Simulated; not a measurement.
Ga₂BiAs, space group R3m, a scan of one input key

With the DFT code, driven from Python.

Run as a notebook:

In [1]:
```python
import warnings

import dft as az
from tabulate import tabulate

warnings.simplefilter('ignore', az.DeckWarning)
```

In [2]:
```python
lattice = az.Lattice.of(
    (2.170143, 1.252932, 7.059341),
    (-2.170143, 1.252932, 7.059341),
    (0.0, -2.505865, 7.059341),
)
sites = [
    ('Ga', (0.117173, 0.117173, 0.117173)),
    ('Ga', (0.632893, 0.632893, 0.632893)),
    ('Bi', (0.500431, 0.500431, 0.500431)),
    ('As', (0.999503, 0.999503, 0.999503)),
]
crystal = az.Crystal(lattice=lattice)
for symbol, position in sites:
    crystal = crystal.atom(symbol, position)
```

In [3]:
```python
[site.symbol for site in crystal.resolved().sites]
```
Out [3]:
```text
['Ga', 'Ga', 'Bi', 'As']
```

In [4]:
```python
model = (
    crystal.calculation()
    .functional('r2SCAN')
    .kpoints(6, center='gamma')
    .occupations(az.OccupationsMethod.METHFESSEL_PAXTON)
    .band_table()
)
typed = model.input()
rows = []
for value in [0.0001, 1e-06, 1e-08]:
    edited = typed.set(az.key.scf.convergence.dr2_threshold, value)
    rep = az.Session.from_dict(edited).plan().execute().report
    rows.append((value, rep['free_energy_ev'], rep['n_iterations'], len(rep['eigenvalues_ev'][0]) if 'eigenvalues_ev' in rep else 0))
print(tabulate(rows, headers=['threshold eV', 'F eV', 'iterations', 'bands listed'], floatfmt='.4f', tablefmt='github'))
print(edited.to_yaml())
```
```text
|   threshold eV |        F eV |   iterations |   bands listed |
|----------------|-------------|--------------|----------------|
|         0.0001 | -24856.7492 |            5 |             34 |
|         0.0000 | -24856.7492 |            7 |             34 |
|         0.0000 | -24856.7492 |            9 |             34 |
crystal:
  lattice:
    - [2.170143, 1.252932, 7.059341]
    - [-2.170143, 1.252932, 7.059341]
    - [0.0, -2.505865, 7.059341]
  atoms:
    - { symbol: Ga, position: [0.117173, 0.117173, 0.117173] }
    - { symbol: Ga, position: [0.632893, 0.632893, 0.632893] }
    - { symbol: Bi, position: [0.500431, 0.500431, 0.500431] }
    - { symbol: As, position: [0.999503, 0.999503, 0.999503] }
kpoints:
  mp_grid:
    grid: [6, 6, 6]
    shift: [0.0, 0.0, 0.0]
hamiltonian:
  xc: r2scan
scf:
  occupations:
    method: methfessel_paxton
  convergence:
    dr2_threshold: 1.0e-08
output:
  eigenvalues: true
```

Absolute energies stand on the zero of these potentials, so only differences at equal settings mean something. A total without «per atom» is that of the cell as typed. The mesh is modest for a metal, so energies can be off by several to tens of meV an atom and pressures by half a GPa or more; differences at equal mesh fare better. Spin-orbit coupling, which matters for elements this heavy, is left out. The structure comes from a database of computed cells and needn't be a stable or known phase. The script silences the warnings on its input, which a real study should read. Wall time of the script: 110 s on 1 thread of Arm Neoverse V1, with other jobs on the host, peak memory 0.67 GiB.
